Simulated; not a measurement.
# Ta2C: pressure against volume, part 2 of 4

Aim: scale the cell of Ta2C up and down at fixed shape and fractional positions, and get the equilibrium volume and bulk modulus with LAPW, PAW and all-electron datasets made for the crystal.

DFT LDA; a database cell (COD). «Crystal datasets» are all-electron PAW datasets made for this crystal. Earlier steps stand in the parts before.

**6. Volume × 0.98, PAW**

File input.yaml:

```yaml
crystal:
  lattice:
    - [3.0850551359, 0.0, 0.0]
    - [-1.542527568, 2.6717361198, 0.0]
    - [0.0, 0.0, 4.9132016843]
  atoms:
    - { symbol: Ta, position: [0.3333333333, 0.6666666667, 0.25201] }
    - { symbol: Ta, position: [0.6666666667, 0.3333333333, 0.74799] }
    - { symbol: C, position: [0.0, 0.0, 0.0] }
kpoints:
  mp_grid: { grid: [15, 15, 8] }
scf:
  occupations: { method: fermi_dirac, width: 0.03 }
hamiltonian:
  xc: lda
  pseudopotentials: { kind: paw }
output:
  forces: true
  stress: true
  eigenvalues: true
  efg: { contact_densities: true }
  write_density: true
  write_potential: true
  elf: true
  volumetric_format: npy
```

Started as:

```console
> dft run input.yaml --threads 1 --pin off --max-ram 4096MiB --backend cpu --events-out ev --progress --plain --runs-dir out
```

Standard output:

```text
Ta: output.efg is read without spin–orbit coupling, which moves field gradients at and beside such atoms by some per cent and up to a factor of two; PAW files take it under magnetization.noncollinear and magnetization.spin_orbit
Engine: dft
Pseudopotentials: kind: paw
Pseudopotential: Ta, paw, valence charge 13, recommended cutoff 420 eV (normal)
Pseudopotential: C, paw, valence charge 4, recommended cutoff 420 eV (normal)
Functional definition: SPW92
  exchange = slater_x
  correlation = pw_c
Crystal: 3 atoms, lattice volume = 40.497 Å³
Basis set: ecut = 420 eV, 785 PW (Γ)
Bands: 19, of which v1, the nominal top of the filled ones, is band 15 counted from 1 (14 counted from 0)
Symmetry: 12 space group operations
Space group: P-3m1 (ITA 164), of the structure as read, at distance tolerance 3.4e-5 Å
k-points: 192 of 1800
Non-local potential: Ta, projectors of the file, l = 0: 3, l = 1: 2, l = 2: 2, l = 3: 1
Non-local potential: C, projectors of the file, l = 0: 2, l = 1: 2, l = 2: 1
PAW form: soft (Blöchl's): semilocal exchange-correlation on the pseudo side does not see the compensation charge
PAW frozen core: Ta, regenerated for the run's functional, and the local potential with it (the file was generated under x = pbe(κ = 0.804, μ = 0.2195149727645171), c = pbe(β = 0.06672455060314922))
PAW frozen core: C, regenerated for the run's functional, and the local potential with it (the file was generated under x = pbe(κ = 0.804, μ = 0.2195149727645171), c = pbe(β = 0.06672455060314922))
PAW one-centre angular grid: Ta, 590 points (default); XC on 64 Gauss nodes
PAW one-centre angular grid: C, 110 points (default); XC on 64 Gauss nodes
Initial density: superposition of atomic densities (neutral atoms: chi_scale 0, normalization atom), corrected by the library's trained network
Initial wavefunctions: pseudopotential atomic-orbital guess
Functional: x = slater, c = lda
SCF iter   1: F=—  HF=-19610.159564 eV  |F-HF|=—  |Δ(HF+E_count)|=         —  Δρ=6.82e-3  dr2=1.18e-2  ethr=1.77e-3  ⟨swp⟩=6.0  Hψ=17348  notcnv=0
preconditioner: auto → Kerker (q_TF=auto, 2.595 Å⁻¹)  [metal: Δε(μ)=0.043 eV  Ē_g=7.188 eV  σ=0.030 eV  W_gap=0.31  n_scr=10 (ndim 8)  ℏωp=21.8 eV  f_vac=0.000  D(μ)=0.64/eV (n_scr^D=2)]
SCF iter   2: F=—  HF=-19610.156966 eV  |F-HF|=—  |Δ(HF+E_count)|=   2.60e-3  Δρ=3.86e-3  dr2=4.22e-3  ethr=3.93e-5  ⟨swp⟩=1.4  Hψ=5316  notcnv=0
SCF iter   3: F=—  HF=-19610.155833 eV  |F-HF|=—  |Δ(HF+E_count)|=   1.13e-3  Δρ=7.59e-4  dr2=2.38e-4  ethr=1.41e-5  ⟨swp⟩=2.1  Hψ=4082  notcnv=0
SCF iter   4: F=—  HF=-19610.155760 eV  |F-HF|=—  |Δ(HF+E_count)|=   7.23e-5  Δρ=2.25e-4  dr2=1.49e-5  ethr=7.95e-7  ⟨swp⟩=2.1  Hψ=4747  notcnv=0
SCF iter   5: F=—  HF=-19610.155756 eV  |F-HF|=—  |Δ(HF+E_count)|=   4.22e-6  Δρ=3.15e-5  dr2=5.51e-7  ethr=4.95e-8  ⟨swp⟩=2.2  Hψ=4729  notcnv=0
SCF iter   6: F=-19610.155756 eV  HF=-19610.155756 eV  |F-HF|=2.38e-8  |Δ(HF+E_count)|=   9.49e-8  Δρ=7.14e-6  dr2=3.80e-8  ethr=3.33e-10  ⟨swp⟩=10.0  Hψ=24883  notcnv=0
SCF 1 converged in 6 iterations: F = -19610.155756 eV  dr2 = 3.80e-8
SCF converged after 6 iterations
Free energy (F): -19610.155756 eV
Harris-Foulkes:  -19610.155756 eV  (|F-HF|=2.38e-8)
Internal energy: -19610.153736 eV  (E = F + TS)
E sigma→0 (E₀):  -19610.154746 eV
Entropy (-TS):   -0.002020 eV (-0.673 meV/atom)
Fermi energy:    18.539901 eV
--- Per-component energies (eV) ---
  E_band       = -187.921811
  E_kinetic    = 824.444981
  E_local      = -1179.166928  (includes V_loc(G=0)·N_el)
  E_nonlocal   = 67.817196
  E_hartree    = 406.617954
  E_xc         = -483.527290
  E_vxc        = -470.187386  (∫ρ·V_xc dr)
  E_paw        = -16389.662643  (= ΣΔE_a)
  E_vpaw       = -244.064165  (= ΣTr[D̂ρ^β])
  E_aug_tail   = 0.000259  (compensation charges beyond the density's cutoff)
  E_ewald      = -2857.257903
  E_core_change = 0.580638  (= ΣΔE_core)
  E_smearing   = -0.002020  (= −TS)
  E_closure    = -0.000000  (closes the sum)
  Σ components = -19610.155756   (vs F -19610.155756, Δ=0.00e0)
--- Forces (eV/Å), atoms counted from 1 ---
  atom   1  Ta    -0.00000000    -0.00000000     0.09921588
  atom   2  Ta     0.00000000     0.00000000    -0.09921588
  atom   3  C      0.00000000     0.00000000     0.00000000
  max |Σ_I F_I| component: 1.85e-17 eV/Å
--- Stress (GPa, compression-positive) ---
       -2.458176       0.000000       0.000000
        0.000000      -2.458176       0.000000
        0.000000       0.000000      -3.083558
  P = ⅓ Tr σ = -2.6666 GPa (-26.666 kbar)
--- PAW observables at the nuclei: V_zz in 10²¹ V/m², potentials from the cell's mean, atoms counted from 1 ---
  atom   1  Ta V_zz =    -8.437799   η = 0.0000   by run symmetry: allowed
            electrostatic potential = -14500.873043 V   contact ρ = 8123706.041285 e/Å³
  atom   2  Ta V_zz =    -8.437799   η = 0.0000   by run symmetry: allowed
            electrostatic potential = -14500.873043 V   contact ρ = 8123706.041285 e/Å³
  atom   3  C  V_zz =    -0.008302   η = 0.0000   by run symmetry: allowed
            electrostatic potential = -430.594866 V   contact ρ = 852.535652 e/Å³
--- Band table (eV; the first three rows and the last of 192) ---
  k-point 0: bands = ["-49.1580", "-49.0834", "-16.1956", "-15.4593", "-15.4593", "-15.3409", "-15.3409", "-15.2547", "5.6414", "11.6474", "14.8936", "14.8936", "15.6835", "18.5102", "19.0415", "19.0415", "19.6837", "19.6837", "20.9470"]
  k-point 1: bands = ["-49.1551", "-49.0863", "-16.1624", "-15.4548", "-15.4548", "-15.3454", "-15.3454", "-15.2928", "5.7105", "11.5414", "14.8532", "14.8532", "15.7638", "18.3314", "18.8865", "18.8865", "19.8499", "19.8499", "21.1963"]
  k-point 2: bands = ["-49.1471", "-49.0944", "-16.0671", "-15.4422", "-15.4422", "-15.3999", "-15.3582", "-15.3582", "5.8866", "11.2758", "14.7621", "14.7621", "16.0018", "17.9183", "18.5758", "18.5758", "20.3630", "20.3630", "21.6787"]
  k-point 191: bands = ["-49.0755", "-49.0755", "-16.0082", "-16.0082", "-15.8845", "-15.8395", "-15.4210", "-15.4210", "7.6562", "12.7738", "12.7738", "14.4096", "17.0072", "17.4693", "17.4693", "19.8052", "20.9587", "20.9587", "23.7687"]
```

Run time: 10 s. Hardware: 1 thread of Arm Neoverse V2, shared host; peak memory 0.44 GiB.

This run gives: pressure -2.67 GPa; no gap; largest force 0.099 eV/Å; Vzz Ta1 -8.44 (η = 0.00), C3 -0.01 (η = 0.00) (10²¹ V/m²).

**7. Volume × 0.98, crystal datasets**

input.yaml: that of step 6 with these lines changed.

```diff
@@ -15,3 +15,3 @@
   xc: lda
-  pseudopotentials: { kind: paw }
+  pseudopotentials: { kind: all_electron, datasets: crystal }
 output:
@@ -21,5 +21 @@
   efg: { contact_densities: true }
-  write_density: true
-  write_potential: true
-  elf: true
-  volumetric_format: npy
```

Started as:

```console
> dft run input.yaml --threads 1 --pin off --max-ram 4096MiB --backend cpu --events-out ev --progress --plain --runs-dir out
```

Standard output:

```text
hamiltonian.pseudopotentials.datasets: crystal makes datasets for this crystal and solves the spheres of its atoms anew in each pass: cutoff 480.0 eV, the density's 1920.0 eV; for an error of 0.50 meV an atom under PBE, 1.5 meV for the cell; an energy difference from a run of another recipe may be off by several times the error for the cell, under r2SCAN by more, where some 0.1 meV an atom stays at smaller errors; C in spheres of 0.841 Å, 4 of its electrons in bands; Ta in spheres of 1.323 Å, 27 of its electrons in bands
band count auto-derived: 39 (N_el = 58.0; filled up to band 29; 35 by the electrons, moments and atoms)
Ta: output.efg is read without spin–orbit coupling, which moves field gradients at and beside such atoms by some per cent and up to a factor of two; PAW files take it under magnetization.noncollinear and magnetization.spin_orbit
Engine: dft
Pseudopotentials: kind: all_electron
Pseudopotential: Ta, paw, valence charge 27, recommended cutoff 480 eV (normal), Koelling and Harmon's equation, gaussian nucleus
Pseudopotential: C, paw, valence charge 4, recommended cutoff 480 eV (normal), Koelling and Harmon's equation, gaussian nucleus
Functional definition: SPW92
  exchange = slater_x
  correlation = pw_c
Crystal: 3 atoms, lattice volume = 40.497 Å³
Basis set: ecut = 480 eV, 977 PW (Γ)
Bands: 39, of which v1, the nominal top of the filled ones, is band 29 counted from 1 (28 counted from 0)
Symmetry: 12 space group operations
Space group: P-3m1 (ITA 164), of the structure as read, at distance tolerance 3.4e-5 Å
k-points: 192 of 1800
Non-local potential: Ta, projectors of the file, l = 0: 2, l = 1: 2, l = 2: 1, l = 3: 2
Non-local potential: C, projectors of the file, l = 0: 1, l = 1: 1
PAW form: soft (Blöchl's): semilocal exchange-correlation on the pseudo side does not see the compensation charge
PAW one-centre angular grid: Ta, 590 points (default); XC on its mesh's 1811 points in the sphere
PAW one-centre angular grid: C, 110 points (default); XC on its mesh's 1913 points in the sphere
Initial density: superposition of atomic densities (neutral atoms: chi_scale 0, normalization atom)
Initial wavefunctions: pseudopotential atomic-orbital guess
Functional: x = slater, c = lda
iter 1 solved again at ethr=2.68e-2 eV; its pass at ethr=1.00e-1 eV (dr2=1.55e1 eV) is discarded
SCF iter   1: F=—  HF=-849674.156427 eV  |F-HF|=—  |Δ(HF+E_count)|=         —  Δρ=1.56e-1  dr2=1.49e1  ethr=2.68e-2  ⟨swp⟩=2.0  Hψ=35880  notcnv=0
preconditioner: auto → Kerker (q_TF=auto, 2.897 Å⁻¹)  [metal: Δε(μ)=0.013 eV  Ē_g=23.845 eV  σ=0.030 eV  W_gap=0.11  n_scr=22 (ndim 8)  ℏωp=42.9 eV  f_vac=0.000  D(μ)=0.69/eV (n_scr^D=2)]
SCF iter   2: F=—  HF=-849671.109393 eV  |F-HF|=—  |Δ(HF+E_count)|=    3.05e0  Δρ=7.03e-2  dr2=3.04e0  ethr=2.58e-2  ⟨swp⟩=3.1  Hψ=15781  notcnv=0  defer=1
iter 3 solved again at ethr=3.11e-4 eV; its pass at ethr=5.24e-3 eV (dr2=1.80e-1 eV) is discarded
SCF iter   3: F=—  HF=-849670.164673 eV  |F-HF|=—  |Δ(HF+E_count)|=   9.45e-1  Δρ=2.40e-2  dr2=1.80e-1  ethr=3.11e-4  ⟨swp⟩=2.0  Hψ=33284  notcnv=0
SCF iter   4: F=—  HF=-849670.170008 eV  |F-HF|=—  |Δ(HF+E_count)|=   5.34e-3  Δρ=9.91e-3  dr2=2.09e-2  ethr=3.11e-4  ⟨swp⟩=3.1  Hψ=18910  notcnv=0
SCF iter   5: F=—  HF=-849670.178766 eV  |F-HF|=—  |Δ(HF+E_count)|=   8.76e-3  Δρ=2.68e-3  dr2=1.78e-3  ethr=3.61e-5  ⟨swp⟩=3.0  Hψ=16322  notcnv=0
SCF iter   6: F=—  HF=-849670.176589 eV  |F-HF|=—  |Δ(HF+E_count)|=   2.18e-3  Δρ=6.90e-4  dr2=1.67e-4  ethr=3.07e-6  ⟨swp⟩=3.0  Hψ=18101  notcnv=0
SCF iter   7: F=—  HF=-849670.179704 eV  |F-HF|=—  |Δ(HF+E_count)|=   3.12e-3  Δρ=3.41e-4  dr2=2.82e-5  ethr=2.87e-7  ⟨swp⟩=3.0  Hψ=20483  notcnv=0
SCF iter   8: F=—  HF=-849670.179709 eV  |F-HF|=—  |Δ(HF+E_count)|=   4.65e-6  Δρ=9.62e-5  dr2=5.46e-6  ethr=4.86e-8  ⟨swp⟩=2.1  Hψ=13095  notcnv=0
SCF iter   9: F=—  HF=-849670.179708 eV  |F-HF|=—  |Δ(HF+E_count)|=   6.47e-7  Δρ=1.71e-5  dr2=3.52e-7  ethr=9.41e-9  ⟨swp⟩=3.0  Hψ=13834  notcnv=0
SCF iter  10: F=—  HF=-849670.179708 eV  |F-HF|=—  |Δ(HF+E_count)|=   9.93e-8  Δρ=5.11e-6  dr2=2.60e-8  ethr=6.07e-10  ⟨swp⟩=3.0  Hψ=14068  notcnv=0
SCF iter  11: F=-849670.179708 eV  HF=-849670.179708 eV  |F-HF|=1.75e-9  |Δ(HF+E_count)|=   1.65e-8  Δρ=1.70e-6  dr2=1.80e-9  ethr=4.48e-11  ⟨swp⟩=3.0  Hψ=14320  notcnv=0
SCF 1 converged in 11 iterations: F = -849670.179708 eV  dr2 = 1.80e-9
  Residual-converged pass: ⟨swp⟩=2.0  Hψ=10693  notcnv=0  max |occ|·‖R‖ = 6.4e-6 eV (tolerance 6.5e-6 eV)  dr2=1.79e-9  dr2_onsite=1.99e-9  max |Δocc| = 8.2e-10
SCF converged after 11 iterations
Free energy (F): -849670.179708 eV
Harris-Foulkes:  -849670.179708 eV  (|F-HF|=1.75e-9)
Internal energy: -849670.177677 eV  (E = F + TS)
E sigma→0 (E₀):  -849670.178693 eV
Entropy (-TS):   -0.002031 eV (-0.677 meV/atom)
Past the cutoff: the bands carry plane waves up to 1.75 times it, of which those up to 1.5 times it add -0.000440 eV an atom, each by itself; the spheres take 0.000436 eV an atom off the energy for waves past 1.75 times it
By the cutoff:   a pressure is off by up to 0.010 GPa (1.2 times the spheres' own share and the shells' term, over an atom's volume, and 0.004 GPa: a bound that held against runs at twice the plane waves)
Past the cutoffs: a stress includes 0.0107 GPa for waves and charges beyond them, in addition to the slope of what the spheres take
In the spheres:  the bands' charges fall short by 3.4e-7 e at most (sound up to 1e-3)
Fermi energy:    24.072451 eV
--- Per-component energies (eV) ---
  The terms above E_closure are by the made datasets' own strengths, without shells solved beside the bands.
--- Forces (eV/Å), atoms counted from 1 ---
  atom   1  Ta     0.00000000    -0.00000000     0.09277482
  atom   2  Ta     0.00000000     0.00000000    -0.09277482
  atom   3  C      0.00000000    -0.00000000     0.00000000
  max |Σ_I F_I| component: 3.70e-17 eV/Å
--- Stress (GPa, compression-positive) ---
       -2.581432       0.000000       0.000000
        0.000000      -2.581432      -0.000000
        0.000000      -0.000000      -3.256481
  P = ⅓ Tr σ = -2.8064 GPa (-28.064 kbar)
--- PAW observables at the nuclei: V_zz in 10²¹ V/m², potentials from the cell's mean, atoms counted from 1 ---
  atom   1  Ta V_zz =    -8.274858   η = 0.0000   by run symmetry: allowed
            electrostatic potential = -14494.791642 V   contact ρ = 8119574.345357 e/Å³
  atom   2  Ta V_zz =    -8.274858   η = 0.0000   by run symmetry: allowed
            electrostatic potential = -14494.791642 V   contact ρ = 8119574.345357 e/Å³
  atom   3  C  V_zz =    -0.011759   η = 0.0000   by run symmetry: allowed
            electrostatic potential = -428.512456 V   contact ρ = 852.682745 e/Å³
--- Band table (eV; the first three rows and the last of 192) ---
  k-point 0: bands = ["-43.6383", "-43.5639", "-10.6781", "-9.9409", "-9.9409", "-9.8218", "-9.8218", "-9.7377", "4.5361", "4.5421", "4.5603", "4.5603", "4.5604", "4.5744", "4.5744", "4.5824", "4.5824", "4.5893", "4.5951", "4.5975", "4.6049", "4.6049", "11.1867", "17.1867", "20.4355", "20.4355", "21.2255", "24.0407", "24.5720", "24.5720", "25.2121", "25.2121", "26.4775", "26.4775", "27.0139"]
  k-point 1: bands = ["-43.6355", "-43.5668", "-10.6449", "-9.9364", "-9.9364", "-9.8263", "-9.8263", "-9.7759", "4.5356", "4.5416", "4.5587", "4.5587", "4.5620", "4.5725", "4.5725", "4.5852", "4.5852", "4.5885", "4.5952", "4.5974", "4.6058", "4.6058", "11.2561", "17.0808", "20.3948", "20.3948", "21.3052", "23.8626", "24.4174", "24.4174", "25.3781", "25.3781", "26.7265", "26.7265", "27.2568"]
  k-point 2: bands = ["-43.6275", "-43.5749", "-10.5497", "-9.9237", "-9.9237", "-9.8830", "-9.8392", "-9.8392", "4.5349", "4.5400", "4.5560", "4.5560", "4.5662", "4.5677", "4.5677", "4.5863", "4.5915", "4.5915", "4.5955", "4.5972", "4.6072", "4.6072", "11.4333", "16.8156", "20.3034", "20.3034", "21.5418", "23.4509", "24.1069", "24.1069", "25.8910", "25.8910", "27.2084", "27.2084", "27.7853"]
  k-point 191: bands = ["-43.5560", "-43.5560", "-10.4895", "-10.4895", "-10.3650", "-10.3202", "-9.9041", "-9.9041", "4.5529", "4.5529", "4.5656", "4.5760", "4.5760", "4.5761", "4.5765", "4.5786", "4.5786", "4.5812", "4.5815", "4.5815", "4.5984", "4.5984", "13.2132", "18.3131", "18.3131", "19.9492", "22.5428", "23.0065", "23.0065", "25.3379", "26.4897", "26.4897", "29.2972", "29.2972", "31.6959"]
```

Wall time 99 s (1 thread of Arm Neoverse V2, shared host); peak memory 1.7 GiB.

In short: pressure -2.81 GPa; no gap; largest force 0.093 eV/Å; Vzz Ta1 -8.27 (η = 0.00), C3 -0.01 (η = 0.00) (10²¹ V/m²).

**8. Volume × 1.01, LAPW**

File input.yaml:

```yaml
crystal:
  lattice:
    - [3.1162194183, 0.0, 0.0]
    - [-1.5581097092, 2.69872518, 0.0]
    - [0.0, 0.0, 4.9628333433]
  atoms:
    - { symbol: Ta, position: [0.3333333333, 0.6666666667, 0.25201] }
    - { symbol: Ta, position: [0.6666666667, 0.3333333333, 0.74799] }
    - { symbol: C, position: [0.0, 0.0, 0.0] }
kpoints:
  mp_grid: { grid: [15, 15, 8] }
  band_path:
    path:
      - [0.0, 0.0, 0.0]
      - [0.5, 0.0, 0.0]
      - [0.3333333333, 0.3333333333, 0.0]
      - [0.0, 0.0, 0.0]
      - [0.0, 0.0, 0.5]
      - [0.5, 0.0, 0.5]
      - [0.3333333333, 0.3333333333, 0.5]
      - [0.0, 0.0, 0.5]
      - [0.5, 0.0, 0.5]
    npoints: 5
scf:
  occupations: { method: fermi_dirac, width: 0.03 }
hamiltonian:
  xc: lda
  pseudopotentials: { kind: all_electron, lapw: { basis_error: 0.001 } }
output:
  forces: true
  stress: true
  eigenvalues: true
```

Started as:

```console
> dft run input.yaml --threads 1 --pin off --max-ram 4096MiB --backend cpu --events-out ev --progress --plain --runs-dir out
```

Standard output, shortened:

```text
LAPW: plane waves up to 9.464 Å⁻¹, error target 1.0e-3 eV per atom; small_component_spin mean_spin; C in spheres of 0.898 Å, 6 of its electrons in bands, Dirac shells []; Ta in spheres of 1.293 Å, 43 of its electrons in bands, Dirac shells []
[...]
Pseudopotentials: kind: all_electron
Pseudopotential: Ta, LAPW, valence charge 43, Koelling and Harmon's equation, gaussian nucleus
[...]
--- Forces (eV/Å), atoms counted from 1 ---
  atom   1  Ta     0.00000000     0.00000000    -0.17307390
  atom   2  Ta    -0.00000000    -0.00000000     0.17307390
  atom   3  C      0.00000000    -0.00000000     0.00000000
[...]
--- Stress (GPa, compression-positive) ---
      -10.667633       0.000000      -0.000000
        0.000000     -10.667633      -0.000000
       -0.000000      -0.000000     -11.590771
  P = ⅓ Tr σ = -10.9753 GPa (-109.753 kbar)
--- Band table (eV; the first three rows and the last of 192) ---
[...]
```

Wall time 2.9 min (1 thread of Arm Neoverse V2, shared host); peak memory 1.1 GiB.

Read from it: pressure -10.98 GPa; no gap; largest force 0.173 eV/Å.

(Part 2 of 4 ends here.)
